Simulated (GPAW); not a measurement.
# KNbO3: density of states with BEEF-vdW

KNbO3:

```xyz
5
Lattice="3.9960 0.0000 0.0000 0.0000 3.9960 0.0000 0.0000 0.0000 4.0630" Properties=species:S:1:pos:R:3 pbc="T T T"
Nb    1.9980    1.9980    2.0315
K     0.0000    0.0000    0.0731
O     0.0000    1.9980    2.1940
O     1.9980    0.0000    2.1940
O     1.9980    1.9980    0.1788
```

Measurements of this composition are mostly on another form, of space group No. 38.

```
Program             : GPAW 26.7.0
Task                : density of states
Functional          : BEEF-vdW
Potentials or basis : GPAW PAW data sets (gpaw-data 1.2.1)
Cutoff              : 800 eV
Basis               : pw
k mesh              : 5 × 5 × 5
Occupations         : fermi-dirac, width 0.05 eV
Spin                : no spin polarisation
Maxiter             : 150
k mesh for the DOS  : 7 × 7 × 7
Dos width           : 0.1 eV
```

```json
{"Largest force": "0.126 eV/Å", "Band gap on the k mesh": "1.81 eV, indirect (least direct gap 2.49 eV)"}
```

Forces in eV/Å, atoms in the order of the input:
```
Nb   0.000  0.000 -0.076
K    0.000  0.000 -0.018
O    0.000  0.000 -0.015
O    0.000  0.000 -0.015
O    0.000  0.000  0.126
```

Levels at points of the mesh, in eV from the valence-band top:
| k point | band 16 | band 17 | band 18 | band 19 | band 20 | band 21 | band 22 | band 23 | band 24 | band 25 |
| --- | --- | --- | --- | --- | --- | --- | --- | --- | --- | --- |
| (0.00, 0.00, 0.00) | -1.43 | -0.99 | -0.91 | -0.68 | -0.68 | 1.81 | 2.45 | 2.45 | 5.48 | 5.64 |

States per cell in windows of 0.5 eV (zero at the valence-band top; states under -8 eV left out):
| from (eV) | total |
| --- | --- |
| -8.0 | 0.00 |
| -7.5 | 0.00 |
| -7.0 | 0.00 |
| -6.5 | 0.00 |
| -6.0 | 0.00 |
| -5.5 | 0.03 |
| -5.0 | 1.47 |
| -4.5 | 0.72 |
| -4.0 | 1.99 |
| -3.5 | 1.70 |
| -3.0 | 2.44 |
| -2.5 | 1.80 |
| -2.0 | 1.49 |
| -1.5 | 2.53 |
| -1.0 | 2.43 |
| -0.5 | 1.27 |
| 0.0 | 0.13 |
| 0.5 | 0.00 |
| 1.0 | 0.00 |
| 1.5 | 0.04 |
| 2.0 | 0.22 |
| 2.5 | 0.70 |
| 3.0 | 0.47 |
| 3.5 | 1.16 |
| 4.0 | 1.94 |
| 4.5 | 1.02 |
| 5.0 | 0.48 |
| 5.5 | 0.25 |

Run time: 110 s on 1 thread of Arm Neoverse V1, on a shared host, peak memory 0.44 GiB.

Caveat: the PAW data sets were made with another functional, which shifts forces and pressure a little; an odd mesh through Γ misses points on the zone boundary, where band edges often lie.
